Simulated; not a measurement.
# BaTiO3 (P1): settings compared

The runs below take BaTiO3 through single point, relaxation of cell and atoms, with PBE, PBEsol+U.

Program: an electronic-structure code. These are calculated values, not measurements. Logs are shortened: lines on timing, memory, paths and dates and some standing lists are left out, and cuts for length are marked.

**1. The crystal as given**

The typed cell holds 10 atoms: a = 3.803 Å, b = 4.131 Å, c = 7.975 Å, α = 89.10°, β = 88.33°, γ = 89.36°.

**2. Single point, PBE**

File input.yaml:

```yaml
crystal:
  lattice:
    - [-3.80268156, -0.05658243, -0.02181512]
    - [-0.02191438, -0.03167986, -4.13033488]
    - [-0.11316485, -7.97351199, -0.06307272]
  atoms:
    - { symbol: Ba, position: [0.04486322, 0.90916552, 0.49511477] }
    - { symbol: Ba, position: [0.00814907, 0.9218096, 0.02441397] }
    - { symbol: Ti, position: [0.45719229, 0.52057169, 0.20538669] }
    - { symbol: Ti, position: [0.50231709, 0.47064326, 0.76225275] }
    - { symbol: O, position: [0.48144089, 0.03993233, 0.24039032] }
    - { symbol: O, position: [0.45628989, 0.07297889, 0.69356516] }
    - { symbol: O, position: [0.5380255, 0.54058565, 0.44980358] }
    - { symbol: O, position: [0.5290554, 0.55799572, 0.03050014] }
    - { symbol: O, position: [0.98202325, 0.45739828, 0.26038045] }
    - { symbol: O, position: [0.00064341, 0.50891906, 0.83819216] }
hamiltonian:
  xc: pbe
  pseudopotentials: { kind: paw }
kpoints:
  mp_grid: { grid: [7, 7, 4] }
scf:
  occupations: { method: fermi_dirac, width: 0.05 }
basis:
  ecutwfc: "500 eV"
output:
  forces: true
  stress: true
  eigenvalues: true
```

Potentials or basis: built-in PAW.

Launch:

```bash
dft run input.yaml --threads 4 --pin off --max-ram 11264MiB --backend cpu --events-out ev --progress --plain --runs-dir out
```

The log of the run:

```text
Warning: RAYON_NUM_THREADS=4 ignored (pool sized by the plan → 4); use --threads N
Engine: dft, aarch64-unknown-linux-gnu
Pseudopotentials: kind: paw
Pseudopotential: Ba, paw, valence charge 10, recommended cutoff 420 eV (normal), Ba.paw
Pseudopotential: Ti, paw, valence charge 12, recommended cutoff 420 eV (normal), Ti.paw
Pseudopotential: O, paw, valence charge 6, recommended cutoff 420 eV (normal), O.paw
Functional definition: PBE
  parameter kappa = 0.804
  parameter beta = 0.06672455060314922
  exchange = pbe_x(kappa = kappa, mu = beta*pi^2/3)
  correlation = pbe_c(beta = beta)
Crystal: 10 atoms, lattice volume = 125.197 Å³
Basis set: ecut = 500 eV, 3177 PW (Γ), exchange–correlation on 60×64×120 points (8 copies of the dense FFT grid, shifted against one another)
Bands: 50, of which v1, the nominal top of the filled ones, is band 40 counted from 1 (39 counted from 0)
Symmetry: 1 space group operations
Space group: P1 (ITA 1), of the structure as read, at distance tolerance 5.0e-5 Å
k-points: 99 of 196 (time reversal used)
Non-local potential: Ba, projectors of the file, l = 0: 3, l = 1: 2, l = 2: 2, l = 3: 2
Non-local potential: Ti, projectors of the file, l = 0: 3, l = 1: 2, l = 2: 3, l = 3: 1
Non-local potential: O, projectors of the file, l = 0: 2, l = 1: 2, l = 2: 1
PAW form: soft (Blöchl's): semilocal exchange-correlation on the pseudo side does not see the compensation charge
PAW one-centre angular grid: Ba, 194 points (default); XC on 64 Gauss nodes
PAW one-centre angular grid: Ti, 590 points (default); XC on 64 Gauss nodes
PAW one-centre angular grid: O, 110 points (default); XC on 64 Gauss nodes
Initial density: superposition of atomic densities (neutral atoms: chi_scale 0, normalization atom), corrected by the library's trained network
Initial wavefunctions: pseudopotential atomic-orbital guess
Functional: x = pbe(κ = 0.804, μ = 0.2195149727645171), c = pbe(β = 0.06672455060314922)
SCF iter   1: F=—  HF=-20308.817613 eV  |F-HF|=—  |Δ(HF+E_count)|=         —  Δρ=1.04e-2  dr2=1.99e-1  ethr=1.77e-3  ⟨swp⟩=6.7  Hψ=21746  notcnv=0  defer=55
preconditioner: auto → Resta (q_TF=auto, 2.532 Å⁻¹)  ε∞=5.8  [insulator: Δε(μ)=0.430 eV  Ē_g=12.058 eV  σ=0.050 eV  W_gap=0.97  n_scr=38 (ndim 8)  ℏωp=26.5 eV  f_vac=0.004  D(μ)=0.05/eV (n_scr^D=0)  ε∞_Penn≈5.8]
SCF iter   2: F=—  HF=-20308.789310 eV  |F-HF|=—  |Δ(HF+E_count)|=   2.83e-2  Δρ=5.21e-3  dr2=5.98e-2  ethr=2.49e-4  ⟨swp⟩=2.0  Hψ=6338  notcnv=0  defer=370
SCF iter   3: F=—  HF=-20308.778640 eV  |F-HF|=—  |Δ(HF+E_count)|=   1.07e-2  Δρ=1.07e-3  dr2=2.21e-3  ethr=7.48e-5  ⟨swp⟩=2.5  Hψ=7498  notcnv=0  defer=370
SCF iter   4: F=—  HF=-20308.778404 eV  |F-HF|=—  |Δ(HF+E_count)|=   2.36e-4  Δρ=4.05e-4  dr2=2.66e-4  ethr=2.77e-6  ⟨swp⟩=2.2  Hψ=7003  notcnv=0  defer=271
automatic band count: iteration 4 solves 49 bands in place of 50: the levels show a gap, and the empty bands left out lie too high to hold charge; the band table lists the bands solved (type scf.n_extra_bands for more)
SCF iter   5: F=—  HF=-20308.778394 eV  |F-HF|=—  |Δ(HF+E_count)|=   1.03e-5  Δρ=1.25e-4  dr2=2.10e-5  ethr=3.32e-7  ⟨swp⟩=2.0  Hψ=7307  notcnv=0  defer=271
SCF iter   6: F=—  HF=-20308.778403 eV  |F-HF|=—  |Δ(HF+E_count)|=   9.18e-6  Δρ=3.81e-5  dr2=2.09e-6  ethr=2.63e-8  ⟨swp⟩=2.0  Hψ=8509  notcnv=0  defer=271
SCF iter   7: F=—  HF=-20308.778404 eV  |F-HF|=—  |Δ(HF+E_count)|=   1.05e-6  Δρ=1.34e-5  dr2=2.37e-7  ethr=2.61e-9  ⟨swp⟩=2.0  Hψ=7181  notcnv=0  defer=271
SCF iter   8: F=-20308.778404 eV  HF=-20308.778404 eV  |F-HF|=5.20e-9  |Δ(HF+E_count)|=   7.76e-8  Δρ=4.62e-6  dr2=2.53e-8  ethr=1.25e-10  ⟨swp⟩=11.1  Hψ=22174  notcnv=0
SCF 1 converged in 8 iterations: F = -20308.778404 eV  dr2 = 2.53e-8
SCF converged after 8 iterations
Free energy (F): -20308.778404 eV
Harris-Foulkes:  -20308.778404 eV  (|F-HF|=5.20e-9)
Internal energy: -20308.776875 eV  (E = F + TS)
E sigma→0 (E₀):  -20308.777639 eV
Entropy (-TS):   -0.001530 eV (-0.153 meV/atom)
Fermi energy:    12.009033 eV
--- Per-component energies (eV) ---
  E_band       = -249.452519
  E_kinetic    = 1973.957608
  E_local      = -4611.425784  (includes V_loc(G=0)·N_el)
  E_nonlocal   = 419.077832
  E_hartree    = 1849.139154
  E_xc         = -988.557307
  E_vxc        = -1099.943280  (∫ρ·V_xc dr)
  E_paw        = -13497.612701  (= ΣΔE_a)
  E_vpaw       = -629.402178  (= ΣTr[D̂ρ^β])
  E_aug_tail   = 0.006414  (compensation charges beyond the density's cutoff)
  E_ewald      = -5453.362090
  E_smearing   = -0.001530  (= −TS)
  E_closure    = -0.000000  (closes the sum)
  Σ components = -20308.778404   (vs F -20308.778404, Δ=0.00e0)
--- Forces (eV/Å), atoms counted from 1 ---
  atom   1  Ba     1.95130450     2.25044318    -1.87427245
  atom   2  Ba     0.61907567    -0.41702823    -5.83256260
  atom   3  Ti     2.25637183   -26.09932571     4.82891286
  atom   4  Ti    -0.10398498     2.10588561     0.50652398
  atom   5  O     -0.14907279     1.46661789     1.77312174
  atom   6  O     -1.67327761    -3.23676996     0.19626119
  atom   7  O      0.32239950    -5.66096982     0.52405873
  atom   8  O     -2.42910640    23.75823260    -0.74355062
  atom   9  O     -0.35283937     2.16942410    -0.87701492
  atom  10  O     -0.44081238     3.66343927     1.49857334
  max |Σ_I F_I| component: 5.80e-5 eV/Å
--- Stress (GPa, compression-positive) ---
       30.790607      -7.583228      -1.475133
       -7.583228      58.916275      -0.957717
       -1.475133      -0.957716      20.366782
  P = ⅓ Tr σ = 36.6912 GPa (366.912 kbar)
--- Band table (eV; the first three rows and the last of 99) ---
  k-point 0: bands = ["-46.5305", "-44.3538", "-22.9476", "-22.7783", "-22.7346", "-22.4519", "-20.4002", "-20.3279", "-14.2212", "-13.1934", "-7.3074", "-6.7239", "-6.4076", "-5.3566", "-4.5286", "-4.0785", "0.2437", "0.4634", "1.0278", "1.5731", "1.7226", "1.9323", "5.3698", "5.9171", "6.0946", "7.1932", "7.3267", "7.5329", "7.7400", "7.9266", "8.1979", "8.7102", "8.9707", "9.4262", "9.9355", "10.4208", "10.4842", "10.5546", "11.2539", "11.7408", "12.1820", "13.2547", "13.8651", "14.0368", "14.2092", "14.6696", "16.0005", "16.2593", "16.2982"]
  k-point 1: bands = ["-46.5305", "-44.3538", "-22.9475", "-22.7777", "-22.7344", "-22.4528", "-20.4002", "-20.3279", "-14.2189", "-13.1971", "-7.3022", "-6.6933", "-6.4248", "-5.3721", "-4.5312", "-4.0874", "0.2442", "0.4616", "1.0428", "1.5481", "1.7278", "1.9404", "5.3998", "5.9022", "6.1448", "7.1529", "7.3222", "7.4930", "7.8039", "7.9116", "8.2183", "8.7696", "8.9577", "9.3733", "9.9503", "10.3688", "10.4513", "10.5594", "11.2637", "11.7244", "12.1667", "13.2506", "13.8597", "14.0150", "14.2048", "14.6770", "15.9744", "16.3602", "16.5214"]
  k-point 2: bands = ["-46.5305", "-44.3538", "-22.9475", "-22.7772", "-22.7342", "-22.4537", "-20.4002", "-20.3279", "-14.2165", "-13.2008", "-7.2970", "-6.6567", "-6.4477", "-5.3878", "-4.5338", "-4.0962", "0.2446", "0.4599", "1.0591", "1.5234", "1.7317", "1.9482", "5.4300", "5.8911", "6.1919", "7.1289", "7.3254", "7.4280", "7.8698", "7.9162", "8.2127", "8.8625", "8.9212", "9.3258", "9.9634", "10.2726", "10.4544", "10.5626", "11.2730", "11.7073", "12.1509", "13.2538", "13.8604", "13.9923", "14.1920", "14.6937", "15.9811", "16.4490", "16.6123"]
  k-point 98: bands = ["-46.5285", "-44.3514", "-22.9502", "-22.8168", "-22.7554", "-22.4452", "-20.4842", "-20.3394", "-14.0033", "-12.9946", "-7.1336", "-6.8122", "-6.5795", "-4.9770", "-4.7229", "-4.2626", "0.1313", "0.4883", "0.7728", "1.3731", "1.6265", "1.8267", "5.2506", "5.5723", "6.1863", "6.7488", "7.0488", "7.3087", "7.7043", "7.7525", "8.0907", "8.5540", "9.0261", "9.3811", "9.6710", "9.9244", "10.5227", "10.9185", "11.2622", "11.5986", "12.6964", "12.9238", "13.5913", "13.9574", "14.7232", "15.3235", "16.1781", "16.5794", "17.0880"]
```

It took 24 s on 4 threads of Arm Neoverse V2, shared host; peak memory 0.85 GiB.

Results:

- Free energy: -20308.7784 eV
- Pressure: 36.7 GPa
- Largest force: 26.638 eV/Å
- Band gap on the k mesh: 0.33 eV, indirect (least direct gap 0.44 eV)

Forces on the atoms (eV/Å):
```
Ba    1.951   2.250  -1.874
Ba    0.619  -0.417  -5.833
Ti    2.256 -26.099   4.829
Ti   -0.104   2.106   0.507
O    -0.149   1.467   1.773
O    -1.673  -3.237   0.196
O     0.322  -5.661   0.524
O    -2.429  23.758  -0.744
O    -0.353   2.169  -0.877
O    -0.441   3.663   1.499
```

Levels at points of the mesh, in eV from the valence-band top:
```tsv
k point	band 38	band 39	band 40	band 41	band 42	band 43
(0.00, 0.00, 0.00)	-1.26	-0.56	-0.08	0.36	1.44	2.05
(0.00, 0.00, -0.50)	-1.26	-0.55	-0.11	0.33	1.44	2.04
```

Caveat: the pressure on the cell as given is tens of GPa; odd divisions of the mesh miss points on the zone boundary, where band edges often lie, so the gap on the mesh can be too wide; spin-orbit coupling is left out, which moves the levels of the heavy elements; forces of over 1 eV/Å show positions far from the minimum, so gaps and moduli don't describe the material at rest. PBE gaps usually lie below the measured ones, often by a third to a half.

**3. Relaxation of cell and atoms, PBEsol+U**

Edit input.yaml of step 2 so:

```diff
@@ -17,4 +17,5 @@
 hamiltonian:
-  xc: pbe
+  xc: pbesol
   pseudopotentials: { kind: paw }
+  hubbard: { sites: [{ species: Ti, l: d, u_eff: 1.0 }] }
 kpoints:
@@ -23,4 +24,2 @@
   occupations: { method: fermi_dirac, width: 0.05 }
-basis:
-  ecutwfc: "500 eV"
 output:
@@ -29 +28,9 @@
   eigenvalues: true
+  write_density: true
+  write_potential: true
+  elf: true
+  volumetric_format: npy
+relax:
+  f_tol: 0.01
+  max_steps: 40
+  cell: { stress_tol: 0.05 }
```

Potentials or basis: built-in PAW.

Launch:

```bash
dft run input.yaml --threads 4 --pin off --max-ram 11264MiB --backend cpu --events-out ev --progress --plain --runs-dir out
```

The log of the run:

```text
Warning: RAYON_NUM_THREADS=4 ignored (pool sized by the plan → 4); use --threads N
Ba: projections on atomic orbitals take those of the free atom [Kr 4d10] 5s2 5p6 6s2, of charge +0.00 (hamiltonian.pseudopotentials.projection_atoms); the dataset's partial waves leave at most 9.7e-6 of an orbital's norm unspanned inside its sphere
Ti: projections on atomic orbitals take those of the free atom [Ne] 3s2 3p6 3d2 4s2, of charge +0.00 (hamiltonian.pseudopotentials.projection_atoms); the dataset's partial waves leave at most 4.1e-7 of an orbital's norm unspanned inside its sphere
O: projections on atomic orbitals take those of the free atom [He] 2s2 2p4, of charge +0.00 (hamiltonian.pseudopotentials.projection_atoms); the dataset's partial waves leave at most 1.9e-8 of an orbital's norm unspanned inside its sphere
[... 5 set-up lines as earlier in the session ...]
Functional definition: PBEsol
  exchange = pbesol_x
  correlation = pbesol_c
Crystal: 10 atoms, lattice volume = 125.197 Å³
[... 240 lines left out ...]
  k-point 98: bands = ["-45.9382", "-45.9376", "-22.3506", "-22.3483", "-22.3436", "-22.3094", "-22.3072", "-22.3057", "-14.0787", "-14.0179", "-6.5082", "-6.1136", "-5.6718", "-5.6637", "-5.6207", "-5.5323", "0.3933", "0.4379", "0.5716", "0.7500", "0.8056", "0.9297", "6.2026", "6.3588", "6.7071", "6.7711", "7.2619", "7.5824", "7.6545", "7.6920", "7.8187", "8.0334", "8.3405", "8.8278", "9.1602", "9.3454", "9.4118", "9.4191", "9.5585", "10.1435", "13.2467", "14.0547", "14.1070", "14.1602", "14.2299", "14.4689", "15.4101", "16.0086", "16.8646", "17.7006"]
Occupation matrices written to <dir>
--- Relaxed structure (10 steps of the walk, 10 accepted, 3 SCFs on fresh bases) ---
  F+E_penalty+E_count = -20053.16794636 eV   max|allowed force component| = 4.263e-4 eV/Å   (the final SCF, on the basis selected at the relaxed cell)
  cell:  # Å, volume = 126.8066 Å³
    - [-3.9853557582347703, -0.003591316064462247, -0.003544858771243456]
    - [-0.0039032404038391796, -0.004062706598814476, -3.98893834272557]
    - [-0.007457425591146572, -7.976614435213988, -0.007642839638349941]
  atoms:
    - { symbol: Ba, position: [-0.005404803073140947, 0.9942760703617743, 0.49716686870283977] }
    - { symbol: Ba, position: [-0.0053960109235852835, 0.9942771399076593, -0.0028318058159056284] }
    - { symbol: Ti, position: [0.48501756893252074, 0.4842880544834236, 0.24220347034604392] }
    - { symbol: Ti, position: [0.4850203531143918, 0.48429043867669935, 0.7422053250450544] }
    - { symbol: O, position: [0.5049736646429214, 0.010975876236332996, 0.2525639855672438] }
    - { symbol: O, position: [0.5049759542086425, 0.01097815001785402, 0.7525669200008906] }
    - { symbol: O, position: [0.5049882780146904, 0.505177252791257, 0.5054398047634796] }
    - { symbol: O, position: [0.5049894613433041, 0.5051774697937157, 0.005440205273597004] }
    - { symbol: O, position: [1.0104164143704297, 0.5052788808877691, 0.2526213532757333] }
    - { symbol: O, position: [0.010419129369826273, 0.5052806668435162, 0.7526238628410232] }
```

rho_z.tsv:

```text
# z_ang	rho[e/angstrom^3]
# format = dft-planar-average/11
# lattice	-3.985355758	-0.003591316	-0.003544859
# lattice	-0.003903240	-0.004062707	-3.988938343
# lattice	-0.007457426	-7.976614435	-0.007642840
# sites	10
# site	56	0.013951580	-3.969728463	-3.969886548
# site	56	0.017645238	0.018568146	-3.966069436
# site	22	-1.936664068	-1.935673069	-1.935365631
# site	22	-1.940403900	-5.923995101	-1.939196585
# site	8	-2.014426021	-2.016463645	-0.047502460
# site	8	-2.018163889	-6.004794287	-0.051332980
# site	8	-2.018299050	-4.035564402	-2.020774021
# site	8	-2.014575057	-0.047260385	-2.016953474
# site	8	-4.030725005	-2.020744658	-2.021038830
# site	8	-0.049108806	-6.005480594	-2.021322544
0.000000	7.473172e-1
0.147715	7.350164e-1
0.295430	6.614710e-1
0.443146	5.484596e-1
0.590861	4.289733e-1
0.738576	3.276783e-1
[... 46 lines left out ...]
7.681191	6.013829e-1
7.828906	6.965009e-1
```

v_z.tsv:

```text
# z_ang	v_es[eV]	v_tot[eV]
# format = dft-planar-average/11
# xc	pbesol
# density_cutoff_ev	1680
# datasets	Ba=:simpson_from_first_knot:soft:shift=-1146388	Ti=:simpson_from_first_knot:soft:shift=-797321	O=:simpson_from_first_knot:soft:shift=-234619
# lattice	-3.985355758	-0.003591316	-0.003544859
# lattice	-0.003903240	-0.004062707	-3.988938343
# lattice	-0.007457426	-7.976614435	-0.007642840
# sites	10
# site	56	0.013951580	-3.969728463	-3.969886548
# site	56	0.017645238	0.018568146	-3.966069436
# site	22	-1.936664068	-1.935673069	-1.935365631
# site	22	-1.940403900	-5.923995101	-1.939196585
# site	8	-2.014426021	-2.016463645	-0.047502460
# site	8	-2.018163889	-6.004794287	-0.051332980
# site	8	-2.018299050	-4.035564402	-2.020774021
# site	8	-2.014575057	-0.047260385	-2.016953474
# site	8	-4.030725005	-2.020744658	-2.021038830
# site	8	-0.049108806	-6.005480594	-2.021322544
0.000000	1.024592e0	-1.183733e1
0.147715	1.376891e0	-1.136429e1
0.295430	2.602093e0	-9.737688e0
0.443146	4.420379e0	-7.286689e0
0.590861	6.620663e0	-4.328211e0
0.738576	8.668782e0	-1.559166e0
[... 46 lines left out ...]
7.681191	2.909263e0	-9.322869e0
7.828906	1.570683e0	-1.111299e1
```

Wall time 6.7 min (4 threads of Arm Neoverse V2, shared host); peak memory 1.1 GiB.

What came out:

| Property | Result |
| --- | --- |
| Free energy | -20053.1679 eV |
| Relaxed volume | 12.68 Å³/atom |
| Relaxed cell | a = 3.985 Å, b = 3.989 Å, c = 7.977 Å, α = 89.89°, β = 89.89°, γ = 89.89° |
| Space group after relaxing (to 0.05 Å) | R3m (No. 160) |
| Energy gained by relaxing | 1011.1 meV/atom |
| Ionic steps | 13 |
| Pressure after relaxing | 0.0 GPa |
| Band gap on the k mesh | 2.35 eV, indirect (least direct gap 2.54 eV) |

The path:
```tsv
step	energy change (eV)	largest force (eV/Å)	volume (Å³)
1	0.0000	26.4960	125.20
2	-6.4475	10.7501	131.19
3	-9.0676	3.1828	130.23
4	-9.8843	1.2479	129.96
5	-10.0874	0.1287	126.78
6	-10.0926	0.0335	126.66
7	-10.0928	0.0016	126.68
8	-10.1089	0.0027	126.68
9	-10.1104	0.0050	126.80
10	-10.1105	0.0008	126.81
11	-10.1112	0.0008	126.81
12	-10.1113	0.0004	126.81
13	-10.1113	0.0005	126.81
```

Final structure:
```cif
data_structure
_symmetry_space_group_name_H-M 'P 1'
_symmetry_Int_Tables_number 1
_cell_length_a 3.9854
_cell_length_b 3.9889
_cell_length_c 7.9766
_cell_angle_alpha 89.887
_cell_angle_beta 89.895
_cell_angle_gamma 89.893
_cell_volume 126.81
loop_
_atom_site_label
_atom_site_type_symbol
_atom_site_fract_x
_atom_site_fract_y
_atom_site_fract_z
_atom_site_occupancy
Ba1 Ba 0.99460 0.99428 0.49717 1
Ba2 Ba 0.99460 0.99428 0.99717 1
Ti1 Ti 0.48502 0.48429 0.24220 1
Ti2 Ti 0.48502 0.48429 0.74221 1
O1 O 0.50497 0.01098 0.25256 1
O2 O 0.50498 0.01098 0.75257 1
O3 O 0.50499 0.50518 0.50544 1
O4 O 0.50499 0.50518 0.00544 1
O5 O 0.01042 0.50528 0.25262 1
O6 O 0.01042 0.50528 0.75262 1
```

Levels at points of the mesh, in eV from the valence-band top:
```
            k point  band 36  band 37  band 38  band 39  band 40  band 41  band 42  band 43  band 44  band 45
 (0.00, 0.00, 0.00)    -0.83    -0.74    -0.34    -0.24    -0.24     2.35     2.36     2.48     2.50     3.87
(0.00, 0.00, -0.50)    -1.17    -0.54    -0.54    -0.51    -0.51     2.44     2.44     3.12     3.12     3.19
```

Eigenvalues of the final occupation matrices:
```csv
site,spin,trace,eigenvalues
site 1,1,1.18,0.20 0.20 0.20 0.29 0.29
site 2,1,1.18,0.20 0.20 0.20 0.29 0.29
```

Caveat: the electronic state changed during the relaxation; odd divisions of the mesh miss points on the zone boundary, where band edges often lie, so the gap on the mesh can be too wide; the plane-wave basis is chosen anew once the cell has moved, so the energies of steps on either side of that aren't comparable; the pressure holds a Pulay correction of +0.6 GPa for the finite cutoff; spin-orbit coupling is left out, which moves the levels of the heavy elements; the PAW data sets come from PBE, with cores solved anew for the run's functional, which leaves a small shift of forces and pressure. A k mesh can miss the band edges.
